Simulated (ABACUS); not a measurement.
## NaHg2 under changes of volume

One of the cells (23.585 Å³/atom); the others are scaled copies at fixed shape and fractional positions:

```xyz
3
Lattice="5.0290 0.0000 0.0000 -2.5145 4.3552 0.0000 0.0000 0.0000 3.2304" Properties=species:S:1:pos:R:3 pbc="T T T"
Hg    2.5145    1.4517    1.6152
Hg    0.0000    2.9035    1.6152
Na    0.0000    0.0000    0.0000
```

* Program: ABACUS 3.10.1
* Functional: PBE
* Potentials or basis: PseudoDojo NC SR 0.4.1 PBE standard
* Cutoff: 1211 eV
* Density cutoff: 4844 eV
* Basis: plane waves
* k mesh: 6 × 6 × 8
* Occupations: fermi-dirac, width 0.05 eV
* Spin: no spin polarisation

```csv
volume (Å³/atom),energy over the lowest point (meV/atom),pressure (GPa)
22.170,?,?
22.641,34.02,4.3
23.113,22.86,3.4
23.585,14.27,2.6
24.056,7.82,1.9
24.528,3.18,1.3
25.000,0.00,0.8
```

Problem. What does the run at 22.170 Å³/atom give?

Solution. Energy over the lowest point 48.18 meV/atom; pressure 5.4 GPa.

Worked out: A Birch-Murnaghan fit of order 3 (a polynomial in V^(-2/3)) to the other rows has no minimum within the range. It gives 48.19 meV/atom at 22.170 Å³/atom, against the run's 48.18, and -dE/dV = 5.4 GPa, against 5.4.

Energies are extrapolated to zero smearing.

Cost: 7 timed runs behind this (PBE equation of state; inputs of 3 atoms) took 34 to 37 s of wall time each (median 37 s), on 4 MPI ranks of Intel Xeon Platinum 8259CL (Skylake/Cascade Lake). Launch command: `OMP_NUM_THREADS=1 mpirun -np 4 abacus > log`. The hosts were shared, so the times are rough.
